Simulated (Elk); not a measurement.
# ZrPt: the cost of one run

Program: Elk 11.2.3 with local patches. Level of theory: DFT, at the levels named in each step. These are calculated values, not measurements.

## Step 1: The starting structure

It takes space group Pm-3m (No. 221, cubic). Conventional cell: a = 3.360 Å, b = 3.360 Å, c = 3.360 Å, α = 90.00°, β = 90.00°, γ = 90.00°. Zr (site symmetry m-3m) is surrounded by 8 Pt at 2.91 Å. Pt (site symmetry m-3m) is surrounded by 8 Zr at 2.91 Å.

As a file:

```xyz
2
Lattice="3.3601 0.0000 0.0000 0.0000 3.3601 0.0000 0.0000 0.0000 3.3601" Properties=species:S:1:pos:R:3 pbc="T T T"
Zr    1.6801    1.6801    1.6801
Pt    0.0000    0.0000    0.0000
```

Elk's input and logs are in atomic units (hartree, bohr).

Atoms are numbered in the order of the input: Zr1, Pt2.

## Step 2: LDA, rgkmax 5.5, 7×7×7, volume × 0.96

elk.in

```
tasks
  0
  110
  115
  195

xctype
  3

rgkmax
  5.5

gmaxvr
  18

lmaxapw
  12

lmaxo
  8

lmaxi
  2

nrmtscf
  1.5

nempty
  6

epspot
  1e-05

epsengy
  1e-05

maxscl
  100

swidth
  0.008

stype
  3

lradstp
  4

mixtype
  3

hmaxvr
  4

tforce
  .false.

sppath
  './'

avec
  6.26387240309 0.00000000000 0.00000000000
  0.00000000000 6.26387240309 0.00000000000
  0.00000000000 0.00000000000 6.26387240309

atoms
  2
  'Zr.in'
  1
  0.500000000000 0.500000000000 0.500000000000   0.000 0.000 0.000
  'Pt.in'
  1
  0.000000000000 0.000000000000 0.000000000000   0.000 0.000 0.000

ngridk
  7 7 7
```

The species files are Elk's own, with the muffin-tin radius (rmt) typed in their fifth line:

```
Zr.in: 0.316228E-06    2.3200    45.9575    600    : rminsp, rmt, rmaxsp, nrmt
Pt.in: 0.226455E-06    2.5000    42.0382    700    : rminsp, rmt, rmaxsp, nrmt
```

Command:

```console
OMP_NUM_THREADS=1 elk
```

What time and memory should one allow on 1 thread of Arm Neoverse N1, shared host?

About 32 s, with a peak of 0.11 GiB.
